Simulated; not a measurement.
The calculation used DFT PBE, scalar-relativistic, plane waves, PAW. Settings: cutoff 420 eV, Γ-centred meshes no coarser than 0.19 Å⁻¹ for metals and 0.3 Å⁻¹ for insulators (2π included), Gaussian smearing.

These are static lattice energies at zero pressure. The comparison covers the computed candidates alone. For metals, differences of a few meV/atom aren't resolved. Spin–orbit coupling is left out. No run is spin-polarised.

21 distinct structures were compared, and only named types are asked about.

Q: Which is lower for W, the hcp or the beta-tungsten (A15) structure, and by how much?

A: The beta-tungsten (A15) structure, by 416 meV/atom. It takes 16.4 Å³/atom against 16.5.

Q: Which is lower for W, the hcp or the omega structure, and by how much?

A: The hcp structure, by 45 meV/atom. It takes 16.5 Å³/atom against 16.5.

Q: Which is lower for W, the beta-tungsten (A15) or the bcc structure, and by how much?

A: The bcc structure, by 89 meV/atom. It takes 16.1 Å³/atom against 16.4.

Time and hardware: 44 of the runs behind this (PBE cell relaxation) needed 0.87 s to 9.3 min of wall time each (median 39 s), on 1 to 8 threads of various AMD EPYC, Arm Neoverse and Intel Xeon processors (where recorded). Some hosts were shared, and the program was a development build.
